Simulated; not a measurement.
Input and command of a plane-wave DFT calculation:

```yaml
crystal:
  lattice:
    - [4.508819802, 0.0, 0.0]
    - [0.0, 4.508819802, 0.0]
    - [0.0, 0.0, 3.2055639806]
  atoms:
    - { symbol: Os, position: [0.0, 0.0, 0.0] }
    - { symbol: Os, position: [0.5, 0.5, 0.5] }
    - { symbol: O, position: [0.3081866432, 0.3081866432, 0.0] }
    - { symbol: O, position: [0.1918133568, 0.8081866432, 0.5] }
    - { symbol: O, position: [0.8081866432, 0.1918133568, 0.5] }
    - { symbol: O, position: [0.6918133568, 0.6918133568, 0.0] }
basis:
  ecutwfc: 420
kpoints:
  mp_grid: { grid: [8, 8, 12] }
hamiltonian:
  xc: pbe
scf:
  occupations: { method: gaussian, width: 0.1 }
output:
  forces: true
  stress: true
  eigenvalues: true
```

```bash
dft run input.yaml --threads 1 --pin off --max-ram 2560MiB --backend cpu --events-out ev --progress --plain --runs-dir out
```

Processor: Arm Neoverse V1, 1 thread, on a host shared with other jobs.

**Question.** How long does it run, and how much memory does it take?

**Answer.** About 11 s on 1 thread of Arm Neoverse V1, with other jobs on the host, peak memory 0.43 GiB. It solves 34 bands at 105 k points (the mesh reduced by the symmetry that the task leaves, which can be less than the crystal's) with about 1267 plane waves, in 6 SCF iterations.
